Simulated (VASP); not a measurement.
## LiMoO2 under changes of volume

One of the cells (9.060 Å³/atom); the others are scaled copies at fixed shape and fractional positions:

```
Mo O Li
1.0
     1.39381    0.80471    5.38526
    -1.39381    0.80471    5.38526
     0.00000   -1.60943    5.38526
Mo O Li
1 2 1
Direct
  0.00000 0.00000 0.00000
  0.75361 0.75361 0.75361
  0.24639 0.24639 0.24639
  0.50000 0.50000 0.50000
```

The cell comes from a database or a generator and needn't be the stable form of this composition.

```yaml
Program: VASP 6.6.1
Functional: PBE
Potentials_or_basis: VASP PAW PBE potentials, release 64 (Mo_sv, O, Li_sv)
Cutoff: 520 eV
k_mesh: 11 × 11 × 11
Occupations: fermi-dirac, width 0.05 eV
Spin: no spin polarisation
```

| volume (Å³/atom) | energy over the lowest point (meV/atom) | largest force (eV/Å) |
| --- | --- | --- |
| 8.350 | 48.35 | 0.934 |
| 8.527 | 26.56 | 0.614 |
| 8.705 | 11.69 | 0.320 |
| 9.060 | 0.00 | 0.198 |
| 9.238 | ? | ? |
| 9.416 | 8.46 | 0.636 |

Problem. What does the run at 9.238 Å³/atom give?

Solution. Energy over the lowest point 1.97 meV/atom; largest force 0.426 eV/Å.

Worked out: A Birch-Murnaghan fit of order 3 (a polynomial in V^(-2/3)) to the other rows has its minimum at 9.08 Å³/atom with B0 = V·E''(V) = 228 GPa and B' = 4.6 at fixed shape and positions, which overstates the stiffness. It gives 1.98 meV/atom at 9.238 Å³/atom, against the run's 1.97.

Energies are extrapolated to zero smearing.

Caveats: the cutoff is under 1.25 times the usual one of these potentials, so pressure, stress and relaxed cells hold a basis-set (Pulay) error; an odd number of electrons without spin polarisation forces a metal; a magnetic or distorted state may lie lower.

Timing: 6 timed runs behind this (PBE equation of state; inputs of 4 atoms) needed 4.7 to 6.4 min of wall time each (median 5.5 min), on one MPI rank of Intel Xeon Platinum 8488C (Sapphire Rapids). Launch command: `mpirun -np 1 vasp_std > vasp.out`. The hosts were shared with other jobs, which can slow a run.
